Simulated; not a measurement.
## Na2HgO2 (I4/mmm) from LDA to hybrids

All numbers come from a PAW code. Calculated for a static, non-magnetic cell.

A 5-atom cell of Na2HgO2 started from a crystallographic database, relaxed with r2SCAN. The symmetry is I4/mmm (No. 139, tetragonal); a = 3.388 Å, c = 13.297 Å in the conventional setting, 15.27 Å³ an atom. Na is surrounded by 5 O at 2.32–2.43 Å; Hg is surrounded by 2 O at 1.98 Å; O is surrounded by 1 Hg at 1.98 Å and 5 Na at 2.32–2.43 Å.

```
Na Hg O
1.0
    -1.69420    1.69420    6.64834
     1.69420   -1.69420    6.64834
     1.69420    1.69420   -6.64834
Na Hg O
2 1 2
Direct
  0.32286 0.32286 0.00000
  0.67714 0.67714 0.00000
  0.00000 0.00000 0.00000
  0.14867 0.14867 0.00000
  0.85133 0.85133 0.00000
```

Relaxed lattice by functional, symmetry kept:
```
functional    k mesh  a (Å)   c (Å)  volume (Å³/atom)
       PBE  10×10×10  3.469  13.436             16.17
    r2SCAN  10×10×10  3.388  13.297             15.27
    PBEsol  10×10×10  3.399  13.276             15.34
       LDA  10×10×10  3.310  13.100             14.35
```

Band edges at fixed r2SCAN geometry:
```json
{"level": "LDA", "k mesh": "10×10×10", "gap (eV)": "1.73", "kind": "indirect", "edges": "M → (0.200, -0.300, 0.300)", "least direct gap (eV)": "1.80"}
{"level": "PBE", "k mesh": "10×10×10", "gap (eV)": "1.83", "kind": "indirect", "edges": "M → (0.200, -0.300, 0.300)", "least direct gap (eV)": "1.90"}
{"level": "PBE+SOC", "k mesh": "10×10×10", "gap (eV)": "1.74", "kind": "indirect", "edges": "M → (0.200, -0.300, 0.300)", "least direct gap (eV)": "1.87"}
{"level": "r2SCAN", "k mesh": "10×10×10", "gap (eV)": "2.10", "kind": "indirect", "edges": "M → (0.200, -0.300, 0.300)", "least direct gap (eV)": "2.19"}
{"level": "HSE06", "k mesh": "6×6×6", "gap (eV)": "2.96", "kind": "indirect", "edges": "M → (0.200, -0.300, 0.300)", "least direct gap (eV)": "3.06"}
{"level": "DDH-PBE0", "k mesh": "6×6×6", "gap (eV)": "3.87", "kind": "indirect", "edges": "M → (0.200, -0.300, 0.300)", "least direct gap (eV)": "3.96"}
{"level": "PBE0", "k mesh": "6×6×6", "gap (eV)": "3.68", "kind": "indirect", "edges": "M → (0.200, -0.300, 0.300)", "least direct gap (eV)": "3.78"}
{"level": "Hartree-Fock", "k mesh": "6×6×6", "gap (eV)": "9.94", "kind": "indirect", "edges": "M → (0.200, -0.300, 0.300)", "least direct gap (eV)": "10.05"}
```
PBE: smearing of 0.02 eV; the others have fixed occupations.
Wave cutoffs: 420 eV, 500 eV (r2SCAN).
Points off the special ones are mesh points or PBE's searched band edges, reused at the other levels.

With HSE06 the valence top lies at M and the conduction bottom at k = (0.200, -0.300, 0.300), 2.96 eV higher; the smallest vertical gap, at k = (0.200, -0.300, 0.300), is 3.06 eV. Spin-orbit coupling changes the PBE gap by -0.09 eV, to 1.74 eV.

r2SCAN covers 24 % of the step from PBE to HSE06. Spin-orbit coupling moves the least or the direct gap by up to 0.09 eV, so it is at the margin where a tenth of an eV counts. Among these functionals the gap stays indirect.

r2SCAN (ground state on 8×8×8): The electronic dielectric tensor ε∞ is 3.22 along x and y, 3.92 along z. Born charges, averaged over directions: Na +1.12, Hg +0.86, O -1.55 e. The program notes that the ground state's band table doesn't vouch for all the bands that the response reads. PBE (ground state on 8×8×8): The electronic dielectric tensor ε∞ is 3.40 along x and y, 4.15 along z. Born charges, averaged over directions: Na +1.13, Hg +0.85, O -1.56 e. The program notes that the ground state's band table doesn't vouch for all the bands that the response reads.

On the PBEsol cell (a = 3.399 Å, c = 13.276 Å), with PBEsol: All optical modes at Γ are real, from 108 to 625 cm⁻¹ without the longitudinal term; this says nothing of other wave vectors. With the long-range field the highest mode reaches 698 cm⁻¹. The electronic dielectric tensor ε∞ is 3.43 along x and y, 4.17 along z. With the ions relaxed, ε⁰ is 6.4 along x and y, 8.0 along z. Born charges, averaged over directions: Na +1.13, Hg +0.83, O -1.55 e. The program notes that the ground state's band table doesn't vouch for all the bands that the response reads.

Only the levels marked +SOC include spin-orbit coupling.

Coordinates of k points refer to the reciprocal vectors of the primitive cell of the runs.
